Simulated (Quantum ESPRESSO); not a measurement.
# HgS (F-43m) in Quantum ESPRESSO: notebook

Runs on HgS. Level: B86bPBE. Tasks: band structure, single point, equation of state.

All numbers are computed with Quantum ESPRESSO 7.5; they aren't measurements. Logs are shortened: lines on timing, memory, paths and dates and some standing lists are left out, and cuts for length are marked.

## (1) The structure

Symmetry: F-43m, No. 216, cubic system. Conventional cell: a = 5.852 Å, b = 5.852 Å, c = 5.852 Å, α = 90.00°, β = 90.00°, γ = 90.00°. Hg (site symmetry -43m) is surrounded by 4 S at 2.53 Å. S (site symmetry -43m) is surrounded by 4 Hg at 2.53 Å.

Measurements of this composition are mostly on another form, of space group No. 152.

## (2) Band structure, B86bPBE

The input, pw.in:

```
&CONTROL
  calculation = 'scf'
  prefix = 'pwscf'
  outdir = './tmp'
  pseudo_dir = './pseudo'
  tprnfor = .true.
  tstress = .true.
  disk_io = 'low'
/
&SYSTEM
  ibrav = 0
  nat = 2
  ntyp = 2
  ecutwfc = 66
  nbnd = 20
  input_dft = 'b86bpbe'
  occupations = 'smearing'
  smearing = 'fd'
  degauss = 0.00367493
/
&ELECTRONS
  conv_thr = 4d-10
  electron_maxstep = 120
  mixing_beta = 0.5
/
ATOMIC_SPECIES
Hg   200.5920 Hg.upf
S     32.0600 S.upf
CELL_PARAMETERS bohr
   0.0000000000    5.5290551817    5.5290551817
   5.5290551817    0.0000000000    5.5290551817
   5.5290551817    5.5290551817    0.0000000000
ATOMIC_POSITIONS bohr
Hg     0.0000000000    0.0000000000    0.0000000000
S      8.2935827726    8.2935827726    8.2935827726
K_POINTS automatic
8 8 8 0 0 0
```

The input, pp_density.in:

```
&INPUTPP
  prefix = 'pwscf'
  outdir = './tmp'
  filplot = 'density.dat'
  plot_num = 0
/
&PLOT
  nfile = 1
  filepp(1) = 'density.dat'
  iflag = 3
  output_format = 6
  fileout = 'density.cube'
/
```

The input, pp_potential.in:

```
&INPUTPP
  prefix = 'pwscf'
  outdir = './tmp'
  filplot = 'potential.dat'
  plot_num = 11
/
&PLOT
  nfile = 1
  filepp(1) = 'potential.dat'
  iflag = 3
  output_format = 6
  fileout = 'potential.cube'
/
```

The input, pp_elf.in:

```
&INPUTPP
  prefix = 'pwscf'
  outdir = './tmp'
  filplot = 'elf.dat'
  plot_num = 8
/
&PLOT
  nfile = 1
  filepp(1) = 'elf.dat'
  iflag = 3
  output_format = 6
  fileout = 'elf.cube'
/
```

The input, bands.in:

```
&CONTROL
  calculation = 'bands'
  prefix = 'pwscf'
  outdir = './tmp'
  pseudo_dir = './pseudo'
  disk_io = 'low'
  verbosity = 'high'
/
&SYSTEM
  ibrav = 0
  nat = 2
  ntyp = 2
  ecutwfc = 66
  nbnd = 20
  input_dft = 'b86bpbe'
  occupations = 'smearing'
  smearing = 'fd'
  degauss = 0.00367493
/
&ELECTRONS
  conv_thr = 1d-08
  electron_maxstep = 120
  mixing_beta = 0.5
  diago_full_acc = .true.
/
ATOMIC_SPECIES
Hg   200.5920 Hg.upf
S     32.0600 S.upf
CELL_PARAMETERS bohr
   0.0000000000    5.5290551817    5.5290551817
   5.5290551817    0.0000000000    5.5290551817
   5.5290551817    5.5290551817    0.0000000000
ATOMIC_POSITIONS bohr
Hg     0.0000000000    0.0000000000    0.0000000000
S      8.2935827726    8.2935827726    8.2935827726
K_POINTS crystal
60
 0.0000000000  0.0000000000  0.0000000000 1
 0.0625000000  0.0000000000  0.0625000000 1
 0.1250000000  0.0000000000  0.1250000000 1
 0.1875000000  0.0000000000  0.1875000000 1
 0.2500000000  0.0000000000  0.2500000000 1
 0.3125000000  0.0000000000  0.3125000000 1
 0.3750000000  0.0000000000  0.3750000000 1
 0.4375000000  0.0000000000  0.4375000000 1
 0.5000000000  0.0000000000  0.5000000000 1
 0.5000000000  0.0625000000  0.5625000000 1
 0.5000000000  0.1250000000  0.6250000000 1
 0.5000000000  0.1875000000  0.6875000000 1
 0.5000000000  0.2500000000  0.7500000000 1
 0.4375000000  0.3125000000  0.7500000000 1
 0.3750000000  0.3750000000  0.7500000000 1
 0.3375000000  0.3375000000  0.6750000000 1
 0.3000000000  0.3000000000  0.6000000000 1
 0.2625000000  0.2625000000  0.5250000000 1
 0.2250000000  0.2250000000  0.4500000000 1
 0.1875000000  0.1875000000  0.3750000000 1
 0.1500000000  0.1500000000  0.3000000000 1
 0.1125000000  0.1125000000  0.2250000000 1
 0.0750000000  0.0750000000  0.1500000000 1
 0.0375000000  0.0375000000  0.0750000000 1
 0.0000000000  0.0000000000  0.0000000000 1
 0.0625000000  0.0625000000  0.0625000000 1
 0.1250000000  0.1250000000  0.1250000000 1
 0.1875000000  0.1875000000  0.1875000000 1
 0.2500000000  0.2500000000  0.2500000000 1
 0.3125000000  0.3125000000  0.3125000000 1
 0.3750000000  0.3750000000  0.3750000000 1
 0.4375000000  0.4375000000  0.4375000000 1
 0.5000000000  0.5000000000  0.5000000000 1
 0.5250000000  0.4500000000  0.5250000000 1
 0.5500000000  0.4000000000  0.5500000000 1
 0.5750000000  0.3500000000  0.5750000000 1
 0.6000000000  0.3000000000  0.6000000000 1
 0.6250000000  0.2500000000  0.6250000000 1
 0.5833333333  0.2500000000  0.6666666667 1
 0.5416666667  0.2500000000  0.7083333333 1
 0.5000000000  0.2500000000  0.7500000000 1
 0.5000000000  0.2857142857  0.7142857143 1
 0.5000000000  0.3214285714  0.6785714286 1
 0.5000000000  0.3571428571  0.6428571429 1
 0.5000000000  0.3928571429  0.6071428571 1
 0.5000000000  0.4285714286  0.5714285714 1
 0.5000000000  0.4642857143  0.5357142857 1
 0.5000000000  0.5000000000  0.5000000000 1
 0.4821428571  0.4821428571  0.5357142857 1
 0.4642857143  0.4642857143  0.5714285714 1
 0.4464285714  0.4464285714  0.6071428571 1
 0.4285714286  0.4285714286  0.6428571429 1
 0.4107142857  0.4107142857  0.6785714286 1
 0.3928571429  0.3928571429  0.7142857143 1
 0.3750000000  0.3750000000  0.7500000000 1
 0.6250000000  0.2500000000  0.6250000000 1
 0.5937500000  0.1875000000  0.5937500000 1
 0.5625000000  0.1250000000  0.5625000000 1
 0.5312500000  0.0625000000  0.5312500000 1
 0.5000000000  0.0000000000  0.5000000000 1
```

Potentials or basis: PseudoDojo 0.4.1 SR PBE standard.

On the command line:

```console
$ OMP_NUM_THREADS=1 pw.x -in pw.in > pw.out
$ OMP_NUM_THREADS=1 pp.x -in pp_density.in > pp_density.out
$ OMP_NUM_THREADS=1 pp.x -in pp_potential.in > pp_potential.out
$ OMP_NUM_THREADS=1 pp.x -in pp_elf.in > pp_elf.out
$ OMP_NUM_THREADS=1 pw.x -in bands.in > bands.out
```

pw.out:

```text
This program is part of the open-source Quantum ESPRESSO suite
     for quantum simulation of materials; please cite
         "P. Giannozzi et al., J. Phys.:Condens. Matter 21 395502 (2009);
         "P. Giannozzi et al., J. Phys.:Condens. Matter 29 465901 (2017);
         "P. Giannozzi et al., J. Chem. Phys. 152 154105 (2020);
     in publications or presentations arising from this work. More details at

     IMPORTANT: XC functional enforced from input :
     Exchange-correlation= B86BPBE
                           (   1   4  22   4   0   0   0)
     Any further DFT definition will be discarded
     Please, verify this is what you really want

     Message from routine setup:
     using ibrav=0 with symmetry is DISCOURAGED, use correct ibrav instead

     G-vector sticks info
     --------------------
     sticks:   dense  smooth     PW     G-vecs:    dense   smooth      PW
     Sum        1111    1111    313                24357    24357    3839

     Using Slab Decomposition

     bravais-lattice index     =            0
     lattice parameter (alat)  =       7.8193  a.u.
     unit-cell volume          =     338.0514 (a.u.)^3
     number of atoms/cell      =            2
     number of atomic types    =            2
     number of electrons       =        26.00
     number of Kohn-Sham states=           20
     kinetic-energy cutoff     =      66.0000  Ry
     charge density cutoff     =     264.0000  Ry
     scf convergence threshold =      4.0E-10
     mixing beta               =       0.5000
     number of iterations used =            8  plain     mixing
     Exchange-correlation= B86BPBE
                           (   1   4  22   4   0   0   0)

     celldm(1)=   7.819265  celldm(2)=   0.000000  celldm(3)=   0.000000
     celldm(4)=   0.000000  celldm(5)=   0.000000  celldm(6)=   0.000000

     crystal axes: (cart. coord. in units of alat)
               a(1) = (   0.000000   0.707107   0.707107 )
               a(2) = (   0.707107   0.000000   0.707107 )
               a(3) = (   0.707107   0.707107   0.000000 )

     reciprocal axes: (cart. coord. in units 2 pi/alat)
               b(1) = ( -0.707107  0.707107  0.707107 )
               b(2) = (  0.707107 -0.707107  0.707107 )
               b(3) = (  0.707107  0.707107 -0.707107 )

     PseudoPot. # 1 for Hg read from file:
     Hg.upf
     Pseudo is Norm-conserving + core correction, Zval = 20.0
     Generated using ONCVPSP code by D. R. Hamann
     Using radial grid of 1262 points,  7 beta functions with:
                l(1) =   0
                l(2) =   0
                l(3) =   1
                l(4) =   1
                l(5) =   2
                l(6) =   2
                l(7) =   3

     PseudoPot. # 2 for S  read from file:
     S.upf
     Pseudo is Norm-conserving + core correction, Zval =  6.0
     Generated using ONCVPSP code by D. R. Hamann
     Using radial grid of 1146 points,  6 beta functions with:
                l(1) =   0
                l(2) =   0
                l(3) =   1
                l(4) =   1
                l(5) =   2
                l(6) =   2

     atomic species   valence    mass     pseudopotential
     Hg               20.00   200.59200     Hg( 1.00)
     S                 6.00    32.06000     S ( 1.00)

     24 Sym. Ops. (no inversion) found

   Cartesian axes

     site n.     atom                  positions (alat units)
         1        Hg     tau(   1) = (   0.0000000   0.0000000   0.0000000  )
         2        S      tau(   2) = (   1.0606602   1.0606602   1.0606602  )

     number of k points=    29  Fermi-Dirac smearing, width (Ry)=  0.0037
                       cart. coord. in units 2pi/alat
        k(    1) = (   0.0000000   0.0000000   0.0000000), wk =   0.0039062
        k(    2) = (   0.0883883   0.0883883  -0.0883883), wk =   0.0312500
        k(    3) = (   0.1767767   0.1767767  -0.1767767), wk =   0.0312500
        k(    4) = (   0.2651650   0.2651650  -0.2651650), wk =   0.0312500
        k(    5) = (  -0.3535534  -0.3535534   0.3535534), wk =   0.0156250
[... 52 lines left out ...]
     2.1264   2.2193   4.8520   6.9292   7.7559  10.3850  14.0270  14.7747
    15.0950  18.4194  19.5967  20.0874

          k = 0.0000-0.1768 0.1768 (  3060 PWs)   bands (ev):

  -106.1231 -54.4518 -54.4516 -54.4516  -4.7587   1.3080   1.3223   1.3689
     2.1235   2.1785   6.0777   7.5189   8.1002   9.8032  13.6817  14.7374
    14.8561  18.4575  19.1464  20.2628

          k = 0.3536 0.0000 0.0000 (  3066 PWs)   bands (ev):

  -106.1231 -54.4520 -54.4517 -54.4517  -4.5951   1.2584   1.5116   1.5116
     2.0774   2.2315   5.5306   7.1002   7.1002  10.7766  12.4342  15.9342
    15.9342  16.8046  19.7016  22.1003

          k = 0.4419 0.0884-0.0884 (  3058 PWs)   bands (ev):
[... 13 lines left out ...]
  -106.1231 -54.4523 -54.4520 -54.4518  -4.3055   1.4962   1.6189   2.0772
     2.1851   2.4976   3.3862   5.7316   6.9272  11.4038  13.7525  15.5816
    15.9767  18.4889  19.4397  21.3526

          k = 0.0000-0.3536 0.3536 (  3054 PWs)   bands (ev):

  -106.1231 -54.4522 -54.4519 -54.4517  -4.4098   1.4856   1.5213   1.8329
     2.1286   2.2749   4.1899   5.9784   7.3736  11.1459  14.1804  14.5722
    15.5508  18.5680  20.2011  20.9870

          k = 0.5303-0.0000 0.0000 (  3058 PWs)   bands (ev):

  -106.1231 -54.4523 -54.4518 -54.4518  -4.3339   1.3430   1.7536   1.7536
     2.2246   2.2881   4.2715   6.3225   6.3225  11.4697  11.8861  16.5672
    17.4514  17.4514  19.6300  22.6299

          k =-0.0884-0.6187 0.6187 (  3065 PWs)   bands (ev):

  -106.1231 -54.4523 -54.4519 -54.4519  -4.2515   1.4180   1.8098   1.8383
     2.2858   2.5220   3.6318   5.8796   6.1995  11.6089  12.2153  16.4694
    17.5708  18.1693  20.1060  21.3525

          k = 0.0000-0.5303 0.5303 (  3080 PWs)   bands (ev):

  -106.1231 -54.4523 -54.4521 -54.4518  -4.2404   1.4922   1.7568   1.9530
     2.2310   2.7907   3.2304   5.4640   6.4491  11.6668  13.0539  16.4711
    16.8432  17.5055  19.9566  21.7079

          k =-0.7071 0.0000 0.0000 (  3026 PWs)   bands (ev):

  -106.1231 -54.4524 -54.4519 -54.4519  -4.2236   1.3758   1.8732   1.8732
     2.3117   2.5834   3.4755   6.0029   6.0029  11.5625  11.7803  16.8544
    18.5825  18.5825  19.6000  21.1508

          k = 0.3536 0.1768 0.0000 (  3056 PWs)   bands (ev):

  -106.1231 -54.4521 -54.4518 -54.4517  -4.5408   1.3602   1.4912   1.5630
     2.1127   2.2343   5.0160   6.6885   7.4027  10.8360  13.1580  14.9693
    15.8016  17.7969  19.8720  21.4526

          k =-0.2652-0.4419 0.6187 (  3058 PWs)   bands (ev):
[... 19 lines left out ...]
  -106.1231 -54.4523 -54.4520 -54.4519  -4.2519   1.5324   1.6974   1.9698
     2.1894   2.7073   3.3559   5.5975   6.3291  11.8565  13.3127  15.3506
    16.8628  18.1510  20.4432  21.0640

          k = 0.0000-0.3536 0.5303 (  3074 PWs)   bands (ev):

  -106.1231 -54.4522 -54.4521 -54.4518  -4.2791   1.5485   1.6308   2.0439
     2.1462   2.5357   3.5257   5.5383   6.6182  11.7821  13.7984  14.7476
    16.8723  18.0348  19.8198  21.6828

          k =-0.7071 0.1768-0.0000 (  3062 PWs)   bands (ev):

  -106.1231 -54.4523 -54.4520 -54.4519  -4.2244   1.4729   1.7921   1.9020
     2.2541   2.7589   3.3279   5.7595   6.0087  11.8416  12.4617  16.5439
    16.7964  18.7644  20.4614  21.0887

          k =-0.7071 0.3536 0.0000 (  3052 PWs)   bands (ev):

  -106.1231 -54.4522 -54.4521 -54.4519  -4.2252   1.5817   1.7310   2.0249
     2.0925   2.9281   3.1823   5.5177   6.0135  12.1475  13.6482  15.0978
    16.2272  18.9497  20.9324  20.9696

     the Fermi energy is     8.3893 ev

!    total energy              =    -355.50783651 Ry
     estimated scf accuracy    <          6.3E-11 Ry
     smearing contrib. (-TS)   =      -0.00004557 Ry
     internal energy E=F+TS    =    -355.50779094 Ry

     The total energy is F=E-TS. E is the sum of the following terms:
     one-electron contribution =    -201.52099325 Ry
     hartree contribution      =     105.95556192 Ry
     xc contribution           =     -61.76523664 Ry
     ewald contribution        =    -198.17712296 Ry

     convergence has been achieved in   8 iterations

     Forces acting on atoms (cartesian axes, Ry/au):

     atom    1 type  1   force =     0.00000000    0.00000000    0.00000000
     atom    2 type  2   force =     0.00000000    0.00000000    0.00000000

     Total force =     0.000000     Total SCF correction =     0.000000

     Computing stress (Cartesian axis) and pressure

          total   stress  (Ry/bohr**3)                   (kbar)     P=       47.40
   0.00032221  -0.00000000  -0.00000000           47.40       -0.00       -0.00
  -0.00000000   0.00032221   0.00000000           -0.00       47.40        0.00
  -0.00000000   0.00000000   0.00032221           -0.00        0.00       47.40

=------------------------------------------------------------------------------=
   JOB DONE.
=------------------------------------------------------------------------------=
```

It took 67 s on 1 thread of AMD EPYC 7B13 (Zen 3), shared host; peak memory 0.1 GiB.

What came out:

```
Free energy            : -4836.9305 eV
Pressure               : 4.7 GPa
Band gap on the k mesh : none (metal or under the smearing width)
```

Levels at the corners of the path, in eV from the Fermi level:
| point | band 9 | band 10 | band 11 | band 12 | band 13 | band 14 | band 15 | band 16 | band 17 | band 18 |
| --- | --- | --- | --- | --- | --- | --- | --- | --- | --- | --- |
| Γ | -6.24 | -6.24 | -0.51 | -0.06 | -0.06 | -0.06 | 5.96 | 5.96 | 5.96 | 9.93 |
| X | -6.08 | -5.81 | -4.91 | -2.39 | -2.39 | 3.17 | 3.39 | 8.47 | 10.19 | 10.19 |
| W | -6.30 | -5.46 | -5.21 | -2.87 | -2.38 | 3.76 | 5.26 | 6.71 | 7.84 | 10.56 |
| K | -6.16 | -5.60 | -5.16 | -2.93 | -1.94 | 3.28 | 4.66 | 8.08 | 8.45 | 9.12 |
| Γ | -6.24 | -6.24 | -0.51 | -0.06 | -0.06 | -0.06 | 5.96 | 5.96 | 5.96 | 9.93 |
| L | -6.17 | -5.83 | -5.57 | -1.03 | -1.03 | 1.55 | 6.70 | 6.70 | 6.88 | 10.12 |
| U | -6.16 | -5.60 | -5.16 | -2.93 | -1.94 | 3.28 | 4.66 | 8.08 | 8.45 | 9.12 |
| W | -6.30 | -5.46 | -5.21 | -2.87 | -2.38 | 3.76 | 5.26 | 6.71 | 7.84 | 10.56 |
| L | -6.17 | -5.83 | -5.57 | -1.03 | -1.03 | 1.55 | 6.70 | 6.70 | 6.88 | 10.12 |
| K | -6.16 | -5.60 | -5.16 | -2.93 | -1.94 | 3.28 | 4.66 | 8.08 | 8.45 | 9.12 |
| U | -6.16 | -5.60 | -5.16 | -2.93 | -1.94 | 3.28 | 4.66 | 8.08 | 8.45 | 9.12 |
| X | -6.08 | -5.81 | -4.91 | -2.39 | -2.39 | 3.17 | 3.39 | 8.47 | 10.19 | 10.19 |

Caveat: the potentials were made for another functional, which shifts forces and pressure; spin-orbit coupling is left out, which moves the levels of the heavy elements.

## (3) Single point, B86bPBE, 23.54 Å³/atom

The input, pw.in:

```
&CONTROL
  calculation = 'scf'
  prefix = 'pwscf'
  outdir = './tmp'
  pseudo_dir = './pseudo'
  tprnfor = .true.
  tstress = .true.
  disk_io = 'nowf'
/
&SYSTEM
  ibrav = 0
  nat = 2
  ntyp = 2
  ecutwfc = 66
  nbnd = 20
  input_dft = 'b86bpbe'
  occupations = 'smearing'
  smearing = 'fd'
  degauss = 0.00367493
/
&ELECTRONS
  conv_thr = 4d-10
  electron_maxstep = 120
  mixing_beta = 0.5
/
ATOMIC_SPECIES
Hg   200.5920 Hg.upf
S     32.0600 S.upf
CELL_PARAMETERS angstrom
   0.0000000000    2.8661220162    2.8661220162
   2.8661220162    0.0000000000    2.8661220162
   2.8661220162    2.8661220162    0.0000000000
ATOMIC_POSITIONS crystal
Hg     0.0000000000    0.0000000000    0.0000000000
S      0.7500000000    0.7500000000    0.7500000000
K_POINTS automatic
8 8 8 0 0 0
```

Potentials or basis: PseudoDojo 0.4.1 SR PBE standard.

On the command line:

```console
$ OMP_NUM_THREADS=1 pw.x -in pw.in > pw.out
```

It took 17 s on 1 thread of AMD EPYC 7B13 (Zen 3), shared host; peak memory 0.09 GiB.

Results (log left out):

| Quantity | Value |
| --- | --- |
| Free energy | -4836.7962 eV |
| Pressure | 9.8 GPa |
| Band gap on the k mesh | none (metal or under the smearing width) |

Caveat: the potentials were made for another functional, which shifts forces and pressure.

(Continued in part 2 of 2.)
